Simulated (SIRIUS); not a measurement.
# CuO (Tenorite) under changes of volume

One of the cells (10.135 Å³/atom); the others are scaled copies at fixed shape and fractional positions:

```xyz
4
Lattice="2.3418 -1.7113 0.0000 2.3418 1.7113 0.0000 -0.8500 0.0000 5.0579" Properties=species:S:1:pos:R:3 pbc="T T T"
Cu    0.7459   -0.8557    2.5289
Cu    1.1709    0.8557    0.0000
O     1.7043    0.2793    3.7934
O     2.1293   -0.2793    1.2645
```

* Program: SIRIUS 7.12.0
* Functional: PBEsol
* Potentials or basis: PseudoDojo 0.4.1 PBEsol standard (scalar relativistic)
* Cutoff: 1254 eV
* Density cutoff: 5016 eV
* k mesh: 10 × 10 × 5
* Occupations: fermi-dirac, width 0.05 eV
* Spin: no spin polarisation

| volume (Å³/atom) | energy over the lowest point (meV/atom) | pressure (GPa) | largest force (eV/Å) |
| --- | --- | --- | --- |
| 9.527 | 12.43 | 9.5 | 0.168 |
| 9.730 | ? | ? | ? |
| 9.932 | 0.00 | 0.7 | 0.312 |
| 10.135 | 1.48 | -3.0 | 0.374 |
| 10.338 | 7.34 | -6.2 | 0.432 |
| 10.540 | 17.12 | -9.2 | 0.484 |
| 10.743 | 30.37 | -11.7 | 0.532 |

Q: What does the run at 9.730 Å³/atom give?

A: Energy over the lowest point 3.45 meV/atom; pressure 4.8 GPa; largest force 0.243 eV/Å.

Worked out: A Birch-Murnaghan fit of order 3 (a polynomial in V^(-2/3)) to the other rows has its minimum at 9.97 Å³/atom with B0 = V·E''(V) = 187 GPa and B' = 4.7 at fixed shape and positions, which overstates the stiffness. It gives 3.43 meV/atom at 9.730 Å³/atom, against the run's 3.45, and -dE/dV = 4.8 GPa, against 4.8.

Energies are extrapolated to zero smearing.

Caveats: the run has no spin polarisation.

Run times: 7 timed runs behind this (PBEsol single point; inputs of 4 atoms) needed 96 s to 2.2 min of wall time each (median 1.7 min), on 4 threads of Intel Xeon 6975P-C (Granite Rapids). The hosts were shared with other jobs.
